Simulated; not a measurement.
**PbI2 under changes of volume**

One of the cells (41.788 Å³/atom); the others are scaled copies at fixed shape and fractional positions:

```
Pb I
1.0
     4.55500    0.00000    0.00000
    -2.27750    3.94475    0.00000
     0.00000    0.00000    6.97700
Pb I
1 2
Cartesian
  0.0000 0.0000 0.0000
  2.2775 1.3149 5.1281
  0.0000 2.6298 1.8489
```

* Program: an electronic-structure code
* Functional: r2SCAN
* Potentials or basis: all-electron LAPW, scalar-relativistic
* Cutoff: 163 eV (chosen from the basis error)
* Basis error allowed: 0.002 eV/atom
* k mesh: 7 × 7 × 4
* Occupations: fermi-dirac, width 0.05 eV
* Spin: no spin polarisation

| volume (Å³/atom) | energy over the lowest point (meV/atom) | pressure (GPa) | gap on the mesh (eV) | largest force (eV/Å) |
| --- | --- | --- | --- | --- |
| 39.281 | 44.36 | 3.6 | 2.54 | 0.470 |
| 40.117 | 27.99 | 2.7 | 2.57 | 0.345 |
| 40.953 | 15.78 | 2.0 | 2.59 | 0.229 |
| 41.788 | ? | ? | ? | ? |
| 42.624 | 2.15 | 0.7 | 2.63 | 0.022 |
| 43.460 | 0.00 | 0.2 | 2.64 | 0.071 |
| 44.296 | 0.54 | -0.3 | 2.65 | 0.157 |

What does the run at 41.788 Å³/atom give?

Energy over the lowest point 7.31 meV/atom; pressure 1.3 GPa; gap on the mesh 2.61 eV; largest force 0.122 eV/Å.

Worked out: A Birch-Murnaghan fit of order 3 (a polynomial in V^(-2/3)) to the other rows has its minimum at 43.70 Å³/atom with B0 = V·E''(V) = 26 GPa and B' = 4.6 at fixed shape and positions, which overstates the stiffness. It gives 7.30 meV/atom at 41.788 Å³/atom, against the run's 7.31, and -dE/dV = 1.3 GPa, against 1.3. A straight line through the other rows of the gap, of slope 0.912 eV per unit of ln V (its deformation potential), gives 2.60 eV, against the run's 2.61.

Energies are extrapolated to zero smearing.

Caveats: spin-orbit coupling is left out, which as a rule narrows the gap of such compounds by several tenths of an eV; an odd mesh through Γ misses points on the zone boundary, where band edges often lie.

Timing: 7 timed runs behind this (r2SCAN single point; inputs of 3 atoms) took 19 to 22 s of wall time each (median 19 s), on 2 threads of AMD EPYC 7R43 (Zen 3). Launch command: `dft run input.yaml --threads 2 --pin off --max-ram 6144MiB --backend cpu --events-out ev --progress --plain --runs-dir out`. The hosts were shared, and the program was a development build.
